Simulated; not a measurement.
# LuBi2BrO4: Gd on a Bi site

Level of theory: PBE+U (Gd 6 eV), collinear spin, scalar-relativistic; plane waves to 420 eV (PAW set soft_2), k-mesh 2×2×2 shifted by half a step. The host itself was relaxed with PBE.

The relaxed host crystal (Kohn–Sham gap 1.40 eV over the whole zone):

```
CELL_PARAMETERS angstrom
3.88695 0.00000 0.00000
0.00000 3.88695 0.00000
0.00000 0.00000 9.34232
ATOMIC_POSITIONS crystal
Lu 0.00000 0.00000 0.00000
Bi 0.50000 0.50000 0.73409
Bi 0.50000 0.50000 0.26591
Br 0.00000 0.00000 0.50000
O 0.50000 0.00000 0.85514
O 0.00000 0.50000 0.85514
O 0.50000 0.00000 0.14486
O 0.00000 0.50000 0.14486
```

Supercell of 32 atoms, rows of the matrix [[-2,0,0],[0,-2,0],[0,0,1]] times the cell vectors; Gd on a Bi site at (0.500, 0.500, 0.734) in fractions of the cell above. Atoms are relaxed at the host's cell; charged cells sit in a uniform background. The cell loses 1 of its 8 Bi, so this is a heavily doped crystal.

The defect was relaxed in the charges 0, -1. Distances from the Gd atom (Å), by shell of the perfect crystal:

| shell | perfect crystal | state A | state B |
| --- | --- | --- | --- |
| 4 O | 2.25 | 2.26 | 2.26 |
| 4 Br | 3.51 | 3.31 | 3.35 |
| 4 Lu | 3.70 | 3.68 | 3.67 |

| state | moment of the cell (μB) | moment on Gd (μB) | 4f electrons on Gd | gap of the cell on the mesh (eV) | carriers |
| --- | --- | --- | --- | --- | --- |
| A | 8.00 | 6.85 | 7.1 | 0.22 | in a band of the host or near its edge |
| B | 7.00 | 6.85 | 7.1 | 2.95 | none in the bands |

On this mesh the host's own supercell has a gap of 2.87 eV.

Question: Which state has which charge?

Answer: A has charge -1; B has charge 0.

The moment on Gd matches Gd3+ (4f7) at charge 0. At charge -1 the moment on Gd stays as at 0, so the added electron isn't in its 4f shell. At charge -1 a carrier lies in a band of the host or at its edge (levels aligned by the semicore states), so it isn't shown to be bound to the defect (semilocal functionals spread carriers too far and can miss a bound one), and no level is taken from that state.

No formation energy is given, since the elements' reference energies were found without the U used here.

No transition between neighbouring charges can be given. Lowest charge for a Fermi level at the valence band top: 0, at mid gap: 0, at the conduction band bottom: 0 (among the charges 0, -1).

Relaxed cell at charge 0:

```
LuBi2BrO4 Gd_Bi charge 0
1.0
    -7.7739    0.0000    0.0000
     0.0000   -7.7739    0.0000
     0.0000    0.0000    9.3423
Lu Gd Bi Br O
4 1 7 4 16
Direct
  0.0014 0.0014 0.9953
  0.0014 0.4986 0.9953
  0.4986 0.0014 0.9953
  0.4986 0.4986 0.9953
  0.2500 0.2500 0.7324
  0.2500 0.7500 0.7352
  0.7500 0.2500 0.7352
  0.7500 0.7500 0.7336
  0.2500 0.2500 0.2635
  0.2500 0.7500 0.2636
  0.7500 0.2500 0.2636
  0.7500 0.7500 0.2625
  0.4896 0.0104 0.5103
  0.4896 0.4896 0.5103
  0.0104 0.0104 0.5103
  0.0104 0.4896 0.5103
  0.2500 0.9981 0.8539
  0.2500 0.5019 0.8539
  0.7500 0.9979 0.8546
  0.7500 0.5021 0.8546
  0.9981 0.2500 0.8539
  0.9979 0.7500 0.8546
  0.5019 0.2500 0.8539
  0.5021 0.7500 0.8546
  0.2500 0.9996 0.1438
  0.2500 0.5004 0.1438
  0.7500 0.9996 0.1448
  0.7500 0.5004 0.1448
  0.9996 0.2500 0.1438
  0.9996 0.7500 0.1448
  0.5004 0.2500 0.1438
  0.5004 0.7500 0.1448
```

Caveats: open f or d shells may hold a state above the lowest; semilocal functionals make gaps too small, which shifts levels too; small supercell, so energies and levels can be off by tenths of an eV; the atoms kept the symmetry of the start, so a distorted state could lie lower.

Gd replaces Bi as an isovalent 3+ ion, so the neutral substitution leaves a half-filled 4f shell and no carriers in the bands. The oxygen cage hardly responds, with Gd–O at 2.26 Å against 2.25 Å in the host, whereas the Br shell contracts from 3.51 to 3.35 Å. The probable reason is the loss of the Bi 6s² lone pair, which in such layered oxyhalides points towards the halide layer and keeps it at a distance; even after the contraction, the Gd–Br contacts remain long and weak.

The electron added at charge -1 probably enters conduction states of mainly Bi 6p character, as adding it to 4f⁷ would cost the pairing energy of a half-filled shell. The cell moment of 8.00 μB shows its spin parallel to the 4f moment. This is compatible with ferromagnetic exchange between the carrier and Gd, but without the antiparallel arrangement neither the sign nor the strength of that coupling is established.

Run times: 6 of the runs behind this needed 3.6 to 98 s of wall time each (median 42 s), on 8 threads of Arm Neoverse V1. Of these: PBE single point (32 atoms), 3.6 s; PBE cell relaxation (8 atoms), 28 s; PBE+U relaxation (2 runs, 32 atoms), 55 to 71 s each; PBE phonon run, 98 s. Launch command: `dft run input.yaml --threads 8 --pin off --max-ram 14336MiB --backend cpu --events-out ev --progress --plain --runs-dir out`. This isn't a like-for-like benchmark. The machines were shared, so the times are rough. The program was a development build.
